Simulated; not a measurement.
**Bands of SrTe**

```yaml
crystal:
  lattice:
    - [4.08792, 0.00000, 0.00000]
    - [0.00000, 4.08792, 0.00000]
    - [0.00000, 0.00000, 4.08792]
  atoms:
    - { symbol: Sr, position: [0.00000, 0.00000, 0.00000] }
    - { symbol: Te, position: [0.50000, 0.50000, 0.50000] }
```

Atoms are numbered in the order listed.

Structure from Materials Project entry mp-10653 (possibly hypothetical), not relaxed further.

No spin–orbit coupling, which matters for the heavy atoms here.

Method: DFT, r2SCAN, all-electron LAPW, scalar-relativistic.

The runs use a Γ-centred 6×6×6 k mesh, Fermi–Dirac smearing of 0.01 eV, basis error target 0.5 meV/atom, no spin polarisation.

Points in fractions of the reciprocal vectors of this cell: Γ (0, 0, 0), X (0, 0.5, 0), M (0.5, 0.5, 0), R (0.5, 0.5, 0.5). The path joins them by straight lines in the order Γ–X–M–Γ–R–X–R–M; legs that retrace an earlier one aren't tabulated. Energies are in eV from the top of the valence band.

Q: List the levels at X between -5 and 3.5 eV.

A: -4.28, -0.93 (×2), 2.30.

Q: List the levels at Γ between -5 and 3.5 eV.

A: -0.74 (×3), 1.33 (×2), 2.48.

Q: List the levels at M between -5 and 3.5 eV.

A: -3.03 (×2), 0.00, 0.92, 3.42.

Q: What is the band gap?

A: 0.92 eV, direct at M (0.5, 0.5, 0).

The run behind this (2 atoms in its input) took 12 s (wall time) on one thread (processor not recorded). The program was a development build.
